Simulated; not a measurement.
YbP:

```
Yb P
1.0
     0.00000    2.77575    2.77575
     2.77575    0.00000    2.77575
     2.77575    2.77575    0.00000
Yb P
1 1
Direct
  0.50000 0.50000 0.50000
  0.00000 0.00000 0.00000
```

| Item | Value |
| --- | --- |
| Program | unnamed code |
| Task | relaxation of cell and atoms |
| Functional | PBE0 |
| Potentials or basis | built-in PAW |
| Cutoff | 420 eV (not typed: the program's choice for these potentials) |
| k mesh | 4 × 4 × 4 |
| Occupations | fermi-dirac, width 0.05 eV |
| Spin | collinear spin, ferromagnetic start |
| Starting moments | [1.0, 0.0] μB |

At the start: volume 21.39 Å³/atom.

Task: How do energy, volume and symmetry change on relaxing?

Result: It ends after 5 steps and the volume is 22.98 Å³/atom (+7.5 %); space group Fm-3m (No. 225, to 0.05 Å); moment 0.16 μB per cell.

Step by step:
```tsv
step	energy change (eV)	largest force (eV/Å)	volume (Å³)
1	0.0000	0.0000	42.77
2	-0.0291	0.0000	48.18
3	-0.0482	0.0000	46.22
4	-0.0485	0.0000	45.96
5	-0.0495	0.0000	45.96
```

Final structure:
```
Yb P
1.0
     0.00000    2.84313    2.84313
     2.84313    0.00000    2.84313
     2.84313    2.84313    0.00000
Yb P
1 1
Direct
  0.50000 0.50000 0.50000
  0.00000 0.00000 0.00000
```

Caveat: the k mesh is coarse (spacing up to 0.49 Å⁻¹), so the values aren't converged, least of all with exact exchange; the magnetic or orbital state may not be the lowest; the plane-wave basis is chosen anew once the cell has moved, so the energies of steps on either side of that aren't comparable; the PAW data sets come from PBE, with cores solved anew for the run's functional, which leaves a small shift of forces and pressure.

The PBE0 cell relaxation behind this (2 atoms in its input) took 3.1 min of wall time on 2 threads of Arm Neoverse N1, with a peak memory of 0.71 GiB. Launch command: `dft run input.yaml --threads 2 --pin off --max-ram 5632MiB --backend cpu --events-out ev --progress --plain --runs-dir out`. The host was shared with other jobs. The program was a development build.
